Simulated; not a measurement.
Input for the program (plane-wave DFT, PAW):

```yaml
crystal:
  lattice:
    - [3.0634883951, 0.0, 0.0]
    - [0.0, 3.0634883951, 0.0]
    - [0.0, 0.0, 3.0634883951]
  atoms:
    - { symbol: Ti, position: [0.5, 0.5, 0.5] }
    - { symbol: Os, position: [0.0, 0.0, 0.0] }
basis:
  ecutwfc: 420
kpoints:
  mp_grid: { grid: [14, 14, 14] }
hamiltonian:
  xc: pbe
scf:
  occupations: { method: gaussian, width: 0.1 }
output:
  forces: true
  stress: true
  eigenvalues: true
  write_density: true
  write_potential: true
  elf: true
  volumetric_format: npy
```

Command:
```bash
dft run input.yaml --threads 1 --pin off --max-ram 2560MiB --backend cpu --events-out ev --progress --plain --runs-dir out
```

Level of theory: DFT PBE, scalar-relativistic, plane waves, PAW.

Part of what the program printed, abridged (iterations and final results):

```
SCF iter   1: F=—  HF=-13885.598567 eV  |F-HF|=—  |Δ(HF+E_count)|=         —  Δρ=2.35e-3  dr2=1.68e-3  ethr=1.77e-3  ⟨swp⟩=4.2  Hψ=8485  notcnv=0
SCF iter   2: F=—  HF=-13885.598992 eV  |F-HF|=—  |Δ(HF+E_count)|=   4.25e-4  Δρ=1.55e-3  dr2=9.03e-4  ethr=6.01e-6  ⟨swp⟩=2.0  Hψ=3503  notcnv=0
SCF iter   3: F=—  HF=-13885.598996 eV  |F-HF|=—  |Δ(HF+E_count)|=   3.71e-6  Δρ=2.50e-4  dr2=1.72e-5  ethr=3.23e-6  ⟨swp⟩=1.9  Hψ=2345  notcnv=0
SCF iter   4: F=—  HF=-13885.599001 eV  |F-HF|=—  |Δ(HF+E_count)|=   5.33e-6  Δρ=8.47e-5  dr2=7.39e-7  ethr=6.13e-8  ⟨swp⟩=2.4  Hψ=3279  notcnv=0
SCF iter   5: F=-13885.599002 eV  HF=-13885.599002 eV  |F-HF|=6.16e-9  |Δ(HF+E_count)|=   6.03e-7  Δρ=9.84e-6  dr2=1.01e-8  ethr=2.64e-9  ⟨swp⟩=2.6  Hψ=3621  notcnv=0
SCF iter   6: F=-13885.599002 eV  HF=-13885.599002 eV  |F-HF|=1.40e-10  |Δ(HF+E_count)|=   1.04e-8  Δρ=1.38e-6  dr2=1.72e-10  ethr=3.62e-11  ⟨swp⟩=4.2  Hψ=11240  notcnv=0
SCF 1 converged in 6 iterations: F = -13885.599002 eV  dr2 = 1.72e-10
SCF converged after 6 iterations
Free energy (F): -13885.599002 eV
Harris-Foulkes:  -13885.599002 eV  (|F-HF|=1.40e-10)
Internal energy: -13885.596851 eV  (E = F + TS)
E sigma→0 (E₀):  -13885.597926 eV
Entropy (-TS):   -0.002151 eV (-1.076 meV/atom)
Fermi energy:    20.728968 eV
--- Per-component energies (eV) ---
  E_band       = -214.521108
  E_kinetic    = 837.938438
  E_local      = -1555.017248  (includes V_loc(G=0)·N_el)
  E_nonlocal   = 4.256666
  E_hartree    = 643.262034
  E_xc         = -366.100091
  E_vxc        = -408.577078  (∫ρ·V_xc dr)
  E_paw        = -10058.915661  (= ΣΔE_a)
  E_vpaw       = -379.646178  (= ΣTr[D̂ρ^β])
  E_aug_tail   = 0.000033  (compensation charges beyond the density's cutoff)
  E_ewald      = -3391.021022
  E_smearing   = -0.002151  (= −TS)
--- Forces (eV/Å), atoms counted from 1 ---
  atom   1  Ti     0.00000000     0.00000000     0.00000000
  atom   2  Os     0.00000000     0.00000000     0.00000000
--- Stress (GPa, compression-positive) ---
        8.005703       0.000000       0.000000
        0.000000       8.005703       0.000000
        0.000000       0.000000       8.005703
  P = ⅓ Tr σ = 8.0057 GPa (80.057 kbar)
--- Band table (eV; the first three rows and the last of 120) ---
  k-point 0: bands = ["-65.1849", "-36.1943", "-24.5765", "-24.5765", "-24.5765", "-12.3424", "-12.3424", "-12.3424", "12.1379", "15.3429", "15.3429", "19.3761", "19.3761", "19.3761", "22.6321", "22.6321", "24.4861", "24.4861"]
  k-point 1: bands = ["-65.1846", "-36.1934", "-24.5838", "-24.5755", "-24.5755", "-12.3560", "-12.3426", "-12.3426", "12.2520", "15.3968", "15.4304", "19.3546", "19.3546", "19.4181", "22.5144", "22.6735", "24.2295", "24.2295"]
  k-point 2: bands = ["-65.1838", "-36.1910", "-24.6042", "-24.5728", "-24.5728", "-12.3941", "-12.3431", "-12.3431", "12.5840", "15.5562", "15.6814", "19.2974", "19.2974", "19.5417", "22.1800", "22.7888", "23.6314", "23.6314"]
  k-point 119: bands = ["-65.1669", "-36.1256", "-24.7034", "-24.7034", "-24.7034", "-12.5578", "-12.5578", "-12.5578", "17.0006", "17.0006", "17.0006", "19.1494", "19.1494", "19.1494", "22.1281", "22.1281", "23.8113", "23.8113"]
```

Self-consistency was reached.

The run took 4.4 s on 1 thread of Arm Neoverse V1, with other jobs on the host, peak memory 0.34 GiB.

Spin–orbit coupling is left out, which can shift energies with elements as heavy as these.